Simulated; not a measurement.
**ThSiO4: gradients before and after relaxing the atoms**

Start: an entry of the Crystallography Open Database (COD), taken as it stands.

Space group I4_1/amd:1 (No. 141); a = 7.1328, c = 6.3188 Å.

| site | Wyckoff | site symmetry | x | y | z |
| --- | --- | --- | --- | --- | --- |
| Th | 4a | -4m2 | 0.0000 | 0.5000 | 0.2500 |
| Si | 4b | -4m2 | 0.5000 | 0.0000 | 0.2500 |
| O | 16h | .m. | 0.5000 | 0.3232 | 0.8354 |

One atom of each set is listed; the run and its k-mesh use a cell of 12 atoms with edges of 5.95, 5.95, 5.95 Å.

Level of theory: DFT, PBE, plane waves and PAW, scalar-relativistic, 420 eV cutoff, Γ-centred 5×5×5 k-points, Fermi–Dirac smearing 0.02 eV.

The largest force at the start is 0.44 eV/Å. Relaxing the ions at fixed cell moves them by 0.010 Å at most (atom 8, O) and 0.008 Å rms.

```csv
site,moved (Å),first shell before,first shell after,V_zz before (10²¹ V/m²),η before
Th,0.000,8 O at 2.37–2.47 Å,8 O at 2.36–2.46 Å,-10.78,0.00
Si,0.000,4 O at 1.63 Å,4 O at 1.64 Å,-1.74,0.00
O,0.010,1 Si at 1.63 Å,1 Si at 1.64 Å,4.87,0.22
```

(1) What are V_zz and η after the relaxation?

Answers

(1) 

```csv
site,V_zz after,η after,change of V_zz
Th,-9.86,0.00,+0.92
Si,-1.77,0.00,-0.03
O,5.07,0.20,+0.20
```

The largest change of V_zz is on Th, from -10.78 to -9.86. In per cent, |V_zz| changes by -9 on Th, +2 on Si, +4 on O (all sites that start above 0.5).

Spin–orbit coupling is left out, which shifts gradients on Th by tens of per cent.
Before: At this cell the principal stresses reach 5 GPa in size with PBE, which can matter for small gradients.

Cost: of two timed runs behind this (inputs of 12 atoms), the shorter took 13 s of wall time and the longer 27 s, on one thread of AMD EPYC 7R43 (Zen 3). Launch command: `dft run input.yaml --threads 1 --pin off --max-ram 3072MiB --backend cpu --events-out ev --progress --plain --runs-dir out`. The hosts were shared, and the program was a development build.
